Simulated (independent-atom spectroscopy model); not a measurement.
## SbO₂: ion backscattering

Material: SbO₂, density 6.723 g/cm³ (from a cell in the Crystallography Open Database). Simulated ion backscattering from a thin film (Rutherford cross sections with L'Ecuyer screening, mean atomic weights, no energy loss or resonances); ideal resolution, and atoms about as light as the ion give no peak.

Conditions: 0.1 MeV ¹H ions, scattering angle 170°.

```
energy (keV)  assignment  relative intensity  kinematic factor  cross section (b/sr)
        77.9           O                 5.3            0.7786                  8.29
        96.8          Sb               100.0            0.9677                   310
```
